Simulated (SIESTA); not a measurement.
The system is TiS2.

```
Ti S
1.0
     3.41200    0.00000    0.00000
    -1.70600    2.95488    0.00000
     0.00000    0.00000    5.69500
Ti S
1 2
Direct
  0.00000 0.00000 0.00000
  0.66667 0.33333 0.75000
  0.33333 0.66667 0.25000
```

Base run:

- Program: SIESTA 5.4.2
- Functional: PBEsol
- Potentials or basis: PseudoDojo 0.4 standard (PBEsol files)
- Basis: DZP (energy shift 0.003 Ry; two zetas on semicore shells)
- Grid cutoff: 800 Ry
- Energy shift: 0.003 Ry
- k mesh: 9 × 9 × 5
- Occupations: fermi-dirac, width 0.05 eV
- Spin: no spin polarisation

Its results: band gap on the k mesh none (metal or under the smearing width); pressure -2.8 GPa; largest force 0.042 eV/Å.

Question: After a change of settings the same cell gave: band gap on the k mesh none (metal or under the smearing width); pressure -5.5 GPa; largest force 0.198 eV/Å. Which change was it?
A. functional from PBEsol to AM05
B. functional from PBEsol to vdW-DF-cx; potentials or basis from PseudoDojo 0.4 standard (PBEsol files) to PseudoDojo 0.4 standard (PBE files)
C. functional from PBEsol to LDA; potentials or basis from PseudoDojo 0.4 standard (PBEsol files) to PseudoDojo 0.4 standard (LDA files)
D. functional from PBEsol to BLYP; potentials or basis from PseudoDojo 0.4 standard (PBEsol files) to PseudoDojo 0.4 standard (PBE files)

Answer: C.

Caveats: the basis of atomic orbitals isn't converged, which shifts pressures, moduli and gaps.

Runs at the PBE level aren't shown here.

Wall-clock times with 3 atoms in the input: AM05 band structure, 2.2 min; LDA band structure, 2.2 min; PBEsol band structure, 2.2 min; BLYP band structure, 2.2 min; vdW-DF-cx band structure, 4.2 min. They ran on one thread of Intel Xeon at 2.5 GHz (Skylake/Cascade Lake). Launch command of the longest: `siesta < TiS2.fdf > TiS2.out 2>&1`. Each time covers all that its run computed. The hosts were shared with other jobs.
